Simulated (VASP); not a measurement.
# AlAs (F-43m) in VASP: further runs, part 2 of 2

VASP 6.6.1. Earlier steps stand in the parts before.

## (3) G0W0 quasiparticle levels, PBE

Contents of POSCAR:

```
AlAs
1.0
    0.0000000000      2.8304000000      2.8304000000
    2.8304000000      0.0000000000      2.8304000000
    2.8304000000      2.8304000000      0.0000000000
As Al
1 1
Direct
    0.7500000000      0.7500000000      0.7500000000
    0.0000000000      0.0000000000      0.0000000000
```

Contents of INCAR.step1:

```
PREC     = Accurate       # precision mode
ENCUT    = 450            # plane-wave cutoff, eV
EDIFF    = 1E-8           # SCF threshold, eV
ISMEAR   = 0              # smearing method
SIGMA    = 0.01           # smearing width, eV
LREAL    = False          # projectors in reciprocal space
LASPH    = True           # aspherical terms in the spheres
NELM     = 100            # most SCF steps
ALGO     = Normal         # electronic algorithm
LWAVE    = True           # write WAVECAR
LCHARG   = False          # write CHGCAR
GGA      = PE             # functional
```

Contents of INCAR.step2:

```
PREC     = Accurate       # precision mode
ENCUT    = 450            # plane-wave cutoff, eV
EDIFF    = 1E-8           # SCF threshold, eV
ISMEAR   = 0              # smearing method
SIGMA    = 0.01           # smearing width, eV
LREAL    = False          # projectors in reciprocal space
LASPH    = True           # aspherical terms in the spheres
NELM     = 1              # most SCF steps
ALGO     = Exact          # electronic algorithm
LWAVE    = True           # write WAVECAR
LCHARG   = False          # write CHGCAR
GGA      = PE             # functional
NBANDS   = 185            # bands
LOPTICS  = True           # frequency-dependent dielectric function
ISTART   = 1
```

Contents of INCAR.step3:

```
PREC     = Accurate       # precision mode
ENCUT    = 450            # plane-wave cutoff, eV
EDIFF    = 1E-8           # SCF threshold, eV
ISMEAR   = 0              # smearing method
SIGMA    = 0.01           # smearing width, eV
LREAL    = False          # projectors in reciprocal space
LASPH    = True           # aspherical terms in the spheres
ALGO     = EVGW0          # electronic algorithm
LWAVE    = False          # write WAVECAR
LCHARG   = False          # write CHGCAR
GGA      = PE             # functional
NELMGW   = 1            
NBANDS   = 185            # bands
ENCUTGW  = 75             # cutoff of the response function
NOMEGA   = 48             # frequency points
PRECFOCK = Fast         
ISTART   = 1            
NBANDSGW = 12
```

Contents of KPOINTS:

```
Automatic mesh
0
Gamma
  3 3 3
```

Potentials or basis: VASP PAW PBE potentials, release 64 (As_GW, Al_GW).

Launch:

```bash
$ cat potpaw_PBE.64/As_GW/POTCAR potpaw_PBE.64/Al_GW/POTCAR > POTCAR
$ cp INCAR.step1 INCAR
$ mpirun -np 1 vasp_std > vasp.out
$ cp INCAR.step2 INCAR
$ mpirun -np 1 vasp_std > vasp.out
$ cp INCAR.step3 INCAR
$ mpirun -np 1 vasp_std > vasp.out
```

OUTCAR:

```text
PREC = Accurate
   ENCUT = 450
   EDIFF = 1E-8
   ISMEAR = 0
   LREAL = False
   LASPH = True
   GGA = PE
   NELMGW = 1
   ENCUTGW = 75
   PRECFOCK = Fast
   ISTART = 1

 Found      4 irreducible k-points:

 Following reciprocal coordinates:
            Coordinates               Weight
  0.000000  0.000000  0.000000      1.000000
  0.333333  0.000000  0.000000      8.000000
  0.333333  0.333333  0.000000      6.000000
 -0.333333  0.333333  0.000000     12.000000
   k-points           NKPTS =      4   k-points in BZ     NKDIM =     27   number of bands    NBANDS=    185
   number of dos      NEDOS =    301   number of ions     NIONS =      2
   total plane-waves  NPLWV =  21952
   dimension x,y,z NGX =    28 NGY =   28 NGZ =   28
   dimension x,y,z NGXF=    56 NGYF=   56 NGZF=   56
   ions per type =               1   1
   NGX,Y,Z   is equivalent  to a cutoff of  11.63, 11.63, 11.63 a.u.
   NGXF,Y,Z  is equivalent  to a cutoff of  23.26, 23.26, 23.26 a.u.
 SYSTEM =  unknown system
   PREC   = accura    normal or accurate (medium, high low for compatibility)
   ISTART =      1    job   : 0-new  1-cont  2-samecut
   ICHARG =      0    charge: 1-file 2-atom 10-const
   ISPIN  =      1    spin polarized calculation?
   LNONCOLLINEAR =      F non collinear calculations
   LSORBIT =      F    spin-orbit coupling
   LASPH  =      T    aspherical Exc in radial PAW
   ENCUT  =  450.0 eV  33.07 Ry    5.75 a.u.   6.92  6.92  6.92*2*pi/ulx,y,z
   NELM   =     60;   NELMIN=  2; NELMDL=  0     # of ELM steps
   EDIFF  = 0.1E-07   stopping-criterion for ELM
   LREAL  =      F    real-space projection
   EDIFFG = 0.1E-06   stopping-criterion for IOM
   NSW    =      0    number of steps for IOM
   IBRION =     -1    ionic relax: 0-MD 1-quasi-New 2-CG
   NFREE  =      0    steps in history (QN), initial steepest desc. (CG)
   ISIF   =      0    stress and relaxation
   ISYM   =      3    0-nonsym 1-usesym 2-fastsym
   POTIM  = 0.5000    time-step for ionic-motion
   TEBEG  =    0.0;   TEEND  =   0.0 temperature during run
   PSTRESS=    0.0 pullay stress
   NELECT =       8.0000    total number of electrons
   NUPDOWN=      -1.0000    fix difference up-down
   EMIN   =  10.00;   EMAX   =-10.00  energy-range for DOS
   EFERMI =   0.00;   METHOD = LEGACY
   ISMEAR =     0;   SIGMA  =   0.01  broadening in eV -4-tet -1-fermi 0-gaus
   EFERMI_NEDOS =   21; number of points for ismear=-14 and -15
   IALGO  =     38    algorithm
   IMIX   =      4    mixing-type and parameters
     AMIX     =   0.40;   BMIX     =  1.00
     AMIX_MAG =   1.60;   BMIX_MAG =  1.00
  volume/ion in A,a.u.               =      22.67       153.02
  Fermi-wavevector in a.u.,A,eV,Ry     =   0.918150  1.735052 11.469706  0.843000
  Thomas-Fermi vector in A             =   2.043199
   LORBIT       =      0    0 simple, 1 ext, 2 COOP (PROOUT), +10 PAW based schemes
   GGA     = PE    functional components
   LHFCALC =     T    Hartree Fock is set to
   PRECFOCK=fast      Normal, Fast or Accurate (Low or Medium for compatibility)
   ENCUT4O =  -1.0   cutoff for four orbital integrals eV
   NKREDX  =     1    reduce k-point grid by
   NKREDY  =     1    reduce k-point grid by
   NKREDZ  =     1    reduce k-point grid by
   AEXX    =    1.0000 exact exchange contribution
   HFSCREEN=    0.0000 screening length (either q_TF or 0.3 A-1)
   HFSCREENC=   0.0000 screening length for correlation (either q_TF or 0.3 A-1)
   ENCUTFOCK=  -1.0 apply spherical cutoff to Coloumb kernel
   IVDW    =     0    specifies the selected vdW correction
   LEPSILON=     F    determine dielectric tensor
   LRPA    =     F    only Hartree local field effects (RPA)
   LRPAFORCE           =     F    calculate RPA forces
   ENCUTGW             =  75.0    cutoff for response function in eV
   ENCUTGWSOFT         =  60.0    soft cutoff for Coulomb kernel in GW response function in eV
   ENCUTLF             =  -1.0    cutoff for local field effects
   NELMGW              =     1    number of iterations in solving QP/BSE equation
   NELMHF              =     1    number of iterations in the inner HF iteration
   NKREDLFX            =     1    NKREDLFY  =   1   NKREDLFZ  =   1
 non-spin polarized calculation
 Gauss-broadening in eV      SIGMA  =   0.01
  energy-cutoff  :      450.00
  volume of cell :       45.35
 maximum number of plane-waves:      1002
  NGX = 16; NGY = 16; NGZ = 16
   NGX = 13   NGY = 13   NGZ = 13
 maximum number of plane-waves:        72
 NGX is ok and might be reduce to    14

 QP shifts <psi_nk| G(iteration)W_0 |psi_nk>: iteration 1
 for sc-GW calculations column KS-energies equals QP-energies in previous step
 and V_xc(KS)=  KS-energies - (<T + V_ion + V_H > + <T+V_H+V_ion>^1  + <V_x>^1)

 k-point   1 :       0.0000    0.0000    0.0000
  band No.  KS-energies  QP-energies   sigma(KS)   V_xc(KS)     V^pw_x(r,r')   Z            occupation Imag(sigma)

      1      -8.3334      -8.8211     -11.5511     -10.8834     -17.8582       0.7305       2.0000       1.2576
      2       3.5353       3.0948     -11.8660     -11.2964     -13.6192       0.7734       2.0000       0.0819
      3       3.5353       3.0948     -11.8660     -11.2964     -13.6192       0.7734       2.0000       0.0819
      4       3.5353       3.0948     -11.8660     -11.2964     -13.6192       0.7734       2.0000       0.0819
      5       5.5669       6.0439      -9.3003      -9.9194      -5.1830       0.7704       0.0000      -0.0794
      6       7.7457       7.9321      -8.8823      -9.1275      -4.4303       0.7602       0.0000      -0.1078
      7       7.7457       7.9321      -8.8823      -9.1275      -4.4303       0.7602       0.0000      -0.1078
      8       7.7457       7.9321      -8.8823      -9.1275      -4.4303       0.7602       0.0000      -0.1078
      9      12.3652      12.2390      -7.5981      -7.4384      -2.1530       0.7907       0.0000      -0.3476
     10      12.4762      12.6412      -8.8533      -9.0745      -3.6484       0.7458       0.0000      -0.2046
     11      12.4762      12.6412      -8.8533      -9.0745      -3.6484       0.7458       0.0000      -0.2046
     12      14.9039      14.7657      -7.7476      -7.5650      -1.9594       0.7568       0.0000      -0.5316

 k-point   2 :       0.3333    0.0000    0.0000
  band No.  KS-energies  QP-energies   sigma(KS)   V_xc(KS)     V^pw_x(r,r')   Z            occupation Imag(sigma)

      1      -7.3745      -7.7332     -11.7425     -11.2376     -17.7919       0.7104       2.0000       1.0476
      2      -0.9944      -1.5861     -10.7741      -9.9704     -13.6264       0.7361       2.0000       0.2013
      3       2.8608       2.3741     -11.6631     -11.0329     -13.5167       0.7722       2.0000       0.0862
      4       2.8608       2.3741     -11.6631     -11.0329     -13.5167       0.7722       2.0000       0.0862
      5       5.8524       6.1214      -8.8995      -9.2496      -4.7830       0.7682       0.0000      -0.0798
      6       8.3245       8.4794      -8.7150      -8.9185      -4.1428       0.7615       0.0000      -0.1237
      7       8.3245       8.4794      -8.7150      -8.9185      -4.1428       0.7615       0.0000      -0.1237
      8      11.0142      11.1196      -8.8046      -8.9467      -3.6930       0.7421       0.0000      -0.2325
      9      12.5134      12.6072      -8.7408      -8.8664      -3.4158       0.7468       0.0000      -0.2742
     10      12.5134      12.6072      -8.7408      -8.8664      -3.4158       0.7468       0.0000      -0.2742
     11      12.8667      12.8252      -7.9545      -7.9010      -2.5536       0.7764       0.0000      -0.3447
     12      17.4350      17.5388      -8.6434      -8.7841      -2.4028       0.7375       0.0000      -0.6630

 k-point   3 :       0.3333    0.3333    0.0000
  band No.  KS-energies  QP-energies   sigma(KS)   V_xc(KS)     V^pw_x(r,r')   Z            occupation Imag(sigma)

      1      -7.0303      -7.3669     -11.8455     -11.3654     -17.7612       0.7011       2.0000       0.9594
      2      -0.7874      -1.3272     -11.0568     -10.3265     -13.8609       0.7392       2.0000       0.1892
      3       1.7176       1.1621     -11.2609     -10.5224     -13.3550       0.7521       2.0000       0.1011
      4       1.7176       1.1621     -11.2609     -10.5224     -13.3550       0.7521       2.0000       0.1011
      5       5.4596       5.4760      -8.1403      -8.1614      -4.0975       0.7732       0.0000      -0.0802
      6       6.4823       6.5676      -8.4176      -8.5278      -4.2607       0.7734       0.0000      -0.0860
      7      11.6514      11.9026      -9.4491      -9.7903      -4.1102       0.7361       0.0000      -0.2534
      8      11.6514      11.9026      -9.4491      -9.7903      -4.1102       0.7361       0.0000      -0.2534
      9      12.5423      12.9024      -9.5096      -9.9869      -4.2387       0.7545       0.0000      -0.2840
     10      14.4171      14.5385      -8.9455      -9.1078      -3.2591       0.7483       0.0000      -0.3917
     11      17.1579      17.2139      -8.4382      -8.5136      -2.2750       0.7422       0.0000      -0.6434
     12      17.7947      17.8326      -8.8767      -8.9271      -2.5870       0.7516       0.0000      -0.7888

 k-point   4 :      -0.3333    0.3333    0.0000
  band No.  KS-energies  QP-energies   sigma(KS)   V_xc(KS)     V^pw_x(r,r')   Z            occupation Imag(sigma)

      1      -6.4706      -6.7552     -12.1506     -11.7393     -17.8755       0.6920       2.0000       0.8515
      2      -1.5716      -2.1759     -10.8039      -9.9714     -13.9439       0.7259       2.0000       0.2312
      3      -0.0238      -0.6539     -10.5004      -9.6572     -12.8616       0.7473       2.0000       0.1421
      4       1.9772       1.4377     -11.3600     -10.6484     -13.3800       0.7583       2.0000       0.0961
      5       6.0685       6.1287      -8.2663      -8.3442      -4.1210       0.7736       0.0000      -0.0858
      6       9.8457      10.0300      -9.1987      -9.4414      -4.5482       0.7592       0.0000      -0.1598
      7      10.7797      10.9839      -9.0417      -9.3165      -3.8466       0.7431       0.0000      -0.2251
      8      11.0998      11.3573      -9.2084      -9.5560      -3.9734       0.7410       0.0000      -0.2328
      9      11.4261      11.6099      -9.0204      -9.2668      -3.8191       0.7460       0.0000      -0.2315
     10      12.3725      12.4627      -8.7443      -8.8635      -3.5306       0.7571       0.0000      -0.2578
     11      17.8105      17.7468      -8.1048      -8.0199      -2.0343       0.7508       0.0000      -0.6800
     12      18.2421      18.1698      -8.2451      -8.1484      -2.0993       0.7473       0.0000      -0.7464
```

Run time: 17 s. Hardware: 1 thread of Intel Xeon 6975P-C (Granite Rapids), shared host; peak memory 0.28 GiB.

The run converged, but some of its settings lie outside the range that counts as converged, so its numbers aren't taken as properties of the crystal.

Results:

```
Band gap on the k mesh, mean-field level : 1.92 eV, indirect (least direct gap 2.03 eV)
Quasiparticle gap                        : 2.38 eV
Least direct quasiparticle gap           : 2.95 eV
```

Caveat: the k mesh is coarse (spacing up to 0.64 Å⁻¹), so the values aren't converged; bands, screening cutoff and mesh are small and nothing is extrapolated, so the quasiparticle values aren't converged; an odd mesh through Γ misses points on the zone boundary, where band edges often lie.

## (4) G0W0 quasiparticle levels, PBE

POSCAR is that of step 3.

INCAR.step1 is that of step 3.

INCAR.step2, as its differences from that of step 3:

```diff
@@ -12,3 +12,3 @@
 GGA      = PE             # functional
-NBANDS   = 185            # bands
+NBANDS   = 58             # bands
 LOPTICS  = True           # frequency-dependent dielectric function
```

INCAR.step3, as its differences from that of step 3:

```diff
@@ -12,4 +12,4 @@
 NELMGW   = 1            
-NBANDS   = 185            # bands
-ENCUTGW  = 75             # cutoff of the response function
+NBANDS   = 58             # bands
+ENCUTGW  = 150            # cutoff of the response function
 NOMEGA   = 48             # frequency points
```

Contents of KPOINTS:

```
Automatic mesh
0
Gamma
  4 4 4
```

Potentials or basis: VASP PAW PBE potentials, release 64 (As_GW, Al_GW).

Launch:

```bash
$ cat potpaw_PBE.64/As_GW/POTCAR potpaw_PBE.64/Al_GW/POTCAR > POTCAR
$ cp INCAR.step1 INCAR
$ mpirun -np 1 vasp_std > vasp.out
$ cp INCAR.step2 INCAR
$ mpirun -np 1 vasp_std > vasp.out
$ cp INCAR.step3 INCAR
$ mpirun -np 1 vasp_std > vasp.out
```

OUTCAR:

```text
PREC = Accurate
   ENCUT = 450
   EDIFF = 1E-8
   ISMEAR = 0
   LREAL = False
   LASPH = True
   GGA = PE
   NELMGW = 1
   ENCUTGW = 150
   PRECFOCK = Fast
   ISTART = 1

 Found      8 irreducible k-points:

 Following reciprocal coordinates:
            Coordinates               Weight
  0.000000  0.000000  0.000000      1.000000
  0.250000  0.000000  0.000000      8.000000
  0.500000  0.000000  0.000000      4.000000
  0.250000  0.250000  0.000000      6.000000
  0.500000  0.250000  0.000000     24.000000
 -0.250000  0.250000  0.000000     12.000000
   k-points           NKPTS =      8   k-points in BZ     NKDIM =     64   number of bands    NBANDS=     58
   number of dos      NEDOS =    301   number of ions     NIONS =      2
   total plane-waves  NPLWV =  21952
   dimension x,y,z NGX =    28 NGY =   28 NGZ =   28
   dimension x,y,z NGXF=    56 NGYF=   56 NGZF=   56
   ions per type =               1   1
   NGX,Y,Z   is equivalent  to a cutoff of  11.63, 11.63, 11.63 a.u.
[... 56 lines left out ...]
   NKREDLFX            =     1    NKREDLFY  =   1   NKREDLFZ  =   1
 non-spin polarized calculation
 Gauss-broadening in eV      SIGMA  =   0.01
  energy-cutoff  :      450.00
  volume of cell :       45.35
 maximum number of plane-waves:       992
  NGX = 16; NGY = 16; NGZ = 16
   NGX = 13   NGY = 13   NGZ = 13
 maximum number of plane-waves:       200

 QP shifts <psi_nk| G(iteration)W_0 |psi_nk>: iteration 1
 for sc-GW calculations column KS-energies equals QP-energies in previous step
 and V_xc(KS)=  KS-energies - (<T + V_ion + V_H > + <T+V_H+V_ion>^1  + <V_x>^1)

 k-point   1 :       0.0000    0.0000    0.0000
  band No.  KS-energies  QP-energies   sigma(KS)   V_xc(KS)     V^pw_x(r,r')   Z            occupation Imag(sigma)

      1      -8.4035      -8.8148     -11.5184     -10.8924     -17.8861       0.6572       2.0000       1.1486
      2       3.4649       3.0863     -11.7769     -11.2821     -13.3000       0.7652       2.0000       0.0656
      3       3.4649       3.0863     -11.7769     -11.2821     -13.3000       0.7652       2.0000       0.0656
      4       3.4649       3.0863     -11.7769     -11.2821     -13.3000       0.7652       2.0000       0.0656
      5       5.5055       6.0830      -9.1852      -9.9365      -5.5075       0.7688       0.0000      -0.0810
      6       7.7235       8.0549      -8.7074      -9.1458      -4.5570       0.7559       0.0000      -0.1076
      7       7.7235       8.0549      -8.7074      -9.1458      -4.5570       0.7559       0.0000      -0.1076
      8       7.7235       8.0549      -8.7074      -9.1458      -4.5570       0.7559       0.0000      -0.1076
      9      12.3166      12.3884      -7.4243      -7.5191      -2.2453       0.7583       0.0000      -0.3003
     10      12.4506      12.7694      -8.6543      -9.0816      -3.6739       0.7459       0.0000      -0.2413
     11      12.4506      12.7694      -8.6543      -9.0816      -3.6739       0.7459       0.0000      -0.2413
     12      14.8750      14.9292      -7.5466      -7.6193      -2.0067       0.7466       0.0000      -0.5380
[... 68 lines left out ...]
      1      -7.0568      -7.3842     -11.8996     -11.4251     -17.7954       0.6901       2.0000       0.9644
      2      -1.0982      -1.6042     -10.8231     -10.1123     -13.8152       0.7119       2.0000       0.1920
      3       0.5811       0.0425     -10.6653      -9.9363     -12.8544       0.7388       2.0000       0.1077
      4       2.5603       2.1243     -11.4871     -10.9138     -13.1971       0.7605       2.0000       0.0741
      5       6.8400       7.1543      -8.4735      -8.8838      -4.4973       0.7658       0.0000      -0.0972
      6       9.2106       9.4995      -8.7780      -9.1620      -4.3417       0.7522       0.0000      -0.1494
      7       9.3448       9.6859      -8.7343      -9.1929      -4.0675       0.7437       0.0000      -0.1638
      8       9.7745      10.1649      -9.1699      -9.6898      -4.6926       0.7509       0.0000      -0.1583
      9      11.0920      11.3069      -8.3545      -8.6394      -3.6346       0.7546       0.0000      -0.2013
     10      13.7308      13.9931      -8.6676      -9.0263      -2.9565       0.7310       0.0000      -0.4513
     11      15.9261      16.1515      -8.1463      -8.4475      -2.4928       0.7482       0.0000      -0.5736
     12      17.1459      17.2251      -7.8260      -7.9311      -2.2233       0.7546       0.0000      -0.6289

 [... further k-points ...]
```

OUTCAR.step1:

```text
PREC = Accurate
   ENCUT = 450
   EDIFF = 1E-8
   ISMEAR = 0
   LREAL = False
[... 177 lines left out ...]
      4.24560      4.24560      4.24560        -0.000000     -0.000000     -0.000000
      0.00000      0.00000      0.00000         0.000000      0.000000      0.000000
 -----------------------------------------------------------------------------------
    total drift:                                0.000000      0.000000      0.000000

  FREE ENERGIE OF THE ION-ELECTRON SYSTEM (eV)
  ---------------------------------------------------
  free  energy   TOTEN  =        -9.2672745067 eV

  energy  without entropy=       -9.2672745067  energy(sigma->0) =       -9.26727451
```

Run time: 29 s. Hardware: 1 thread of Intel Xeon 6975P-C (Granite Rapids), shared host; peak memory 0.34 GiB.

These settings aren't checked as converged: the numbers below hold their error.

What came out:

- Band gap on the k mesh, mean-field level: 1.41 eV, indirect (least direct gap 2.04 eV)
- Quasiparticle gap: 1.90 eV
- Least direct quasiparticle gap: 3.00 eV

Caveat: the k mesh is coarse (spacing up to 0.48 Å⁻¹), so the values aren't converged; bands, screening cutoff and mesh are small and nothing is extrapolated, so the quasiparticle values aren't converged.

## (5) The reference run

An earlier run on the cell as given: functional PBE; potentials or basis VASP PAW PBE potentials, release 64 (As, Al); cutoff 520 eV; k mesh 8 × 8 × 8; occupations fermi-dirac, width 0.05 eV; no spin polarisation.

* Pressure: 2.8 GPa
* Band gap on the k mesh: 1.43 eV, indirect (least direct gap 2.06 eV)
